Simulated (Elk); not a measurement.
Runs of Elk 11.2.3 (patched build) on RbCl. Symmetry: Fm-3m, No. 225, cubic system. Conventional cell: a = 6.548 Å, b = 6.548 Å, c = 6.548 Å, α = 90.00°, β = 90.00°, γ = 90.00°. Around Rb (site symmetry m-3m) lie 6 Cl at 3.27 Å. Cl (site symmetry m-3m) has 6 Rb at 3.27 Å as nearest neighbours. 

| task | level | potentials or basis | band path | tasks | gmaxvr | lmaxapw | epspot | rgkmax | gap on the mesh (eV) |
| --- | --- | --- | --- | --- | --- | --- | --- | --- | --- |
| band structure | PBE | APW+lo | G-X-W-K-G-L-U-W-L-K | [0, 21] | 14 | 9 | 1e-06 | 8 | 5.07 |
| band structure | TB-mBJ | APW+lo | G-X-W-K-G-L-U-W-L-K | [0, 21] | 14 | 9 | - | 8 | 8.04 |
| band structure | LDA | APW+lo | G-X-W-K-G-L-U-W-L-K | [0, 21] | 14 | 9 | 1e-06 | 8 | 4.60 |
| band structure | PBEsol | APW+lo | G-X-W-K-G-L-U-W-L-K | [0, 21] | 14 | 9 | 1e-06 | 8 | (a) |

Alike in all rows: no spin polarisation; cell as given; k mesh 7 × 7 × 7; smearing fermi-dirac 0.05 eV.

Problem. Fill in the values left out.

Solution. (a) 4.91.

Caveats: this is a model potential without an energy functional, so only levels have meaning (some runs).

A k mesh can miss the band edges, and the runs leave out spin-orbit coupling on Rb.

Wall time of the runs with 2 atoms in the input: LDA band structure, 11 s; PBEsol band structure, 11 s; PBE band structure, 11 s; TB-mBJ band structure, 35 s. They ran on 2 threads of Arm Neoverse V2. Launch command: `OMP_NUM_THREADS=2 elk`. Each time covers all that its run computed. The hosts were shared with other jobs.
